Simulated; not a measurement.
InRh:

```
CELL_PARAMETERS angstrom
3.19600 0.00000 0.00000
0.00000 3.19600 0.00000
0.00000 0.00000 3.19600
ATOMIC_POSITIONS crystal
In 0.50000 0.50000 0.50000
Rh 0.00000 0.00000 0.00000
```

Program: an electronic-structure code. Alike in all runs: task band structure; potentials or basis all-electron LAPW, scalar-relativistic; no spin polarisation; cell as given; k mesh 8 × 8 × 8; cutoff (eV) 263; smearing fermi-dirac 0.05 eV; basis error allowed 0.001 eV/atom.

Task: Order these runs on this cell by their pressure, lowest first.
A. level r2SCAN
B. level PBEsol
C. level LDA

Result: C (-5.8 GPa), B (-1.1 GPa), A (1.4 GPa).

Time and hardware: 3 timed runs behind this took 14 to 26 s of wall time each, on one thread of Intel Xeon Platinum 8375C (Ice Lake) or Intel Xeon at 2.7 GHz. Shared hosts; development build.
